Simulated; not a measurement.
TiPd2:

```
CELL_PARAMETERS angstrom
-1.63740 1.63740 4.38823
1.63740 -1.63740 4.38823
1.63740 1.63740 -4.38823
ATOMIC_POSITIONS crystal
Pd 0.34314 0.34314 0.00000
Pd 0.65687 0.65687 0.00000
Ti 0.00000 0.00000 0.00000
```

The cell comes from a database or a generator and needn't be the stable form of this composition.

```yaml
Program: an electronic-structure code
Task: single point
Functional: PBE
Potentials_or_basis: built-in PAW
Cutoff: "420 eV (not typed: the program's choice for these potentials)"
k_mesh: 11 × 11 × 11
Occupations: fermi-dirac, width 0.05 eV
Spin: no spin polarisation
```

On this cell: pressure -1.0 GPa; largest force 0.032 eV/Å; band gap on the k mesh none (metal or under the smearing width).

The same run follows on a disturbed copy (atoms moved at random, drawn with an rms of 0.05 Å):

```xyz
3
Lattice="-1.6374 1.6374 4.3882 1.6374 -1.6374 4.3882 1.6374 1.6374 -4.3882" Properties=species:S:1:pos:R:3 pbc="T T T"
Pd   -0.0153    0.0452    3.0494
Pd    0.0264    0.0006    5.7363
Ti    0.0104   -0.0167   -0.0515
```

Question: What changes?

Answer: The energy (extrapolated to zero smearing) moves by +11.4 meV/atom; pressure 0.1 GPa; largest force 0.747 eV/Å; band gap on the k mesh none (metal or under the smearing width).

Forces on the atoms (eV/Å):
```
Pd   0.142 -0.251 -0.689
Pd  -0.104  0.030  0.367
Ti  -0.038  0.222  0.321
```

Stress tensor (GPa, compression positive):
```
-0.55 -0.11  0.11
-0.11 -0.58 -0.04
 0.11 -0.04  1.44
```

Of two timed runs behind this (PBE single point; inputs of 3 atoms), the shorter took 3.6 s of wall time and the longer 66 s, on 2 threads of Intel Xeon at 2.7 GHz. Launch command: `dft run input.yaml --threads 2 --pin off --max-ram 5120MiB --backend cpu --events-out ev --progress --plain --runs-dir out`. The hosts were shared, and the program was a development build.
